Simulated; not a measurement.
# Perturbing TaNO

Base: a structure deposited in the COD whose atoms were relaxed with PBE, the cell held.

```yaml
crystal:
  lattice:
    - [4.99000, 0.00000, 0.00000]
    - [0.00000, 5.05000, 0.00000]
    - [-0.88509, 0.00000, 5.12412]
  atoms:
    - { symbol: Ta, position: [0.29376, 0.04566, 0.21589] }
    - { symbol: Ta, position: [0.70624, 0.54566, 0.28411] }
    - { symbol: Ta, position: [0.70624, 0.95434, 0.78411] }
    - { symbol: Ta, position: [0.29376, 0.45434, 0.71589] }
    - { symbol: N, position: [0.44285, 0.75589, 0.47979] }
    - { symbol: N, position: [0.55715, 0.25589, 0.02021] }
    - { symbol: N, position: [0.55715, 0.24411, 0.52021] }
    - { symbol: N, position: [0.44285, 0.74411, 0.97979] }
    - { symbol: O, position: [0.06210, 0.32583, 0.34671] }
    - { symbol: O, position: [0.93790, 0.82583, 0.15329] }
    - { symbol: O, position: [0.93790, 0.67417, 0.65329] }
    - { symbol: O, position: [0.06210, 0.17417, 0.84671] }
```

Atom numbers follow the list; atoms alike are taken as one site, whose name carries the number of the first.

Method: Kohn–Sham DFT, PBE, plane waves and PAW (field gradients read without the response of the frozen cores, which leaves them typically 4 to 6 % off), scalar-relativistic, 420 eV cutoff, Γ-centred 4×4×4 k-points, Fermi–Dirac smearing 0.02 eV.

Question: Variant: z stretched by 4 %, ions at fixed fractional positions. What happens to the gradients (10²¹ V/m²)?

Answer: 

```csv
site,atoms,V_zz base,η base,V_zz variant,η variant
Ta,"1, 2, 3, 4",-12.07,0.77,-13.20,0.17
N,"5, 6, 7, 8",1.15,0.48,1.09,0.49
O,"9, 10, 11, 12",-3.04,0.88,-3.31,0.77
```

The largest change of V_zz is on Ta, from -12.07 to -13.20. In per cent, |V_zz| changes by +9 on Ta, -5 on N, +9 on O (all sites that start above 0.5). On Ta V_xx and V_yy change places (or their axes turn by over 50°), so the two values of η hide a larger change.

Without spin–orbit coupling the gradients at and beside Ta can be off by some per cent, at some sites by more.
For the variant: At this changed cell the PBE pressure is -8 GPa. The atoms aren't relaxed in the changed cell (largest force 0.3 eV/Å).

Of two timed runs behind this (inputs of 12 atoms), the shorter needed 14 s of wall time and the longer 53 s, on one thread of Intel Xeon Platinum 8375C (Ice Lake). Launch command: `dft run input.yaml --threads 1 --pin off --max-ram 3072MiB --backend cpu --events-out ev --progress --plain --runs-dir out`. The hosts were shared, so the times are rough. The program was a development build.
